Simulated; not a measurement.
**Structures of ScAg$_{2}$: which is lowest?**

Plane-wave DFT with scalar-relativistic PAW potentials, cutoff 420 eV, Γ-centred meshes chosen by cell and gap, Gaussian smearing with energies taken to zero width. Every cell was relaxed (cell and atoms) in a run of its own, within the symmetry of its start. Functional: PBE.

Relaxed structures (starts from databases or built by putting these elements on another compound's sites):
A. I4/mmm, 3 atoms in the computed cell, a = 3.568 Å, c = 8.966 Å; sites (symmetry × multiplicity) Sc 4/mmm × 2, Ag 4mm × 4; start: database
B. P6_3/mmc, 6 atoms in the computed cell, a = 3.115 Å, c = 14.172 Å; sites (symmetry × multiplicity) Sc -6m2 × 2, Ag 3m. × 4; start: built

Q: Rank them by energy. Could pressure change the order?

A:
| structure | group | E − E(lowest) (meV/atom) | V (Å³/atom) | gap on mesh (eV) |
| --- | --- | --- | --- | --- |
| A | I4/mmm | 0.0 | 19.03 | 0.00 |
| B | P6_3/mmc | 301 | 19.85 | 0.00 |

A is lowest, 301 meV/atom under B. The lowest is also the densest of these, so pressure wouldn't bring one of the others in at first order. Other structures may lie lower than all of these, and vibrations aren't counted.

Cost: of two timed runs behind this (PBE cell relaxation; inputs of 3 to 6 atoms), the shorter needed 39 s of wall time and the longer 68 s, on 1 to 2 threads of AMD EPYC 7R43 (Zen 3) or Intel Xeon 6975P-C (Granite Rapids). The hosts were shared with other jobs. The program was a development build.
